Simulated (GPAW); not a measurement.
Runs of GPAW 26.7.0 on GeS2. Symmetry: P4_2/nmc, No. 137, tetragonal system. Conventional cell: a = 3.487 Å, b = 3.487 Å, c = 11.380 Å, α = 90.00°, β = 90.00°, γ = 90.00°. Around Ge (site symmetry -4m2) lie 4 S at 2.24 Å. S (site symmetry 2mm) has 2 Ge at 2.24 Å as nearest neighbours. Measurements of this composition are mostly on another form, of space group No. 14.

| task | level | potentials or basis | band path | band points | gap on the mesh (eV) | pressure (GPa) | V0 of scaled cells (Å³/atom) | B0 (GPa) | largest force (eV/Å) |
| --- | --- | --- | --- | --- | --- | --- | --- | --- | --- |
| band structure | PBE | GPAW PAW data sets (gpaw-data 1.2.1), pw | GXMGZRAZ,XR,MA | 60 | (c) | 2.8 | - | - | 0.38 |
| equation of state | LDA | the program's PAW data sets (release 1.2.1) made for this functional, pw | - | - | - | - | 22.59 | 77 | - |
| equation of state | PBEsol | PAW data sets generated in the run's folder for this functional, pw | - | - | - | - | (b) | (a) | - |
| band structure | PBEsol | PAW data sets generated in the run's folder for this functional, pw | GXMGZRAZ,XR,MA | 60 | 1.04 | 0.2 | - | - | 0.23 |

Alike in all rows: no spin polarisation; cell as given; k mesh 6 × 6 × 2; cutoff (eV) 600; smearing fermi-dirac 0.05 eV.

Q: Fill in the values left out.

A: (a) 72; (b) 23.16; (c) 1.14.

Caveats: this functional lacks dispersion, which binds the layers, so the pressure and a relaxed spacing across them are unreliable (some runs); the cell was scaled at fixed shape and fractional positions, which overstates the stiffness of a crystal with free parameters, most of all of layers and chains (some runs).

A k mesh can miss the band edges, and the runs leave out spin-orbit coupling on Ge.

Wall-clock times with 6 atoms in the input: PBE band structure, 2.8 min; PBEsol band structure, 2.9 min; PBEsol equation of state, 5.4 min; LDA equation of state, 5.7 min. They ran on one thread of Intel Xeon Platinum 8375C (Ice Lake). The times give a sense of scale, and aren't a controlled comparison. The hosts were shared, so the times are rough.
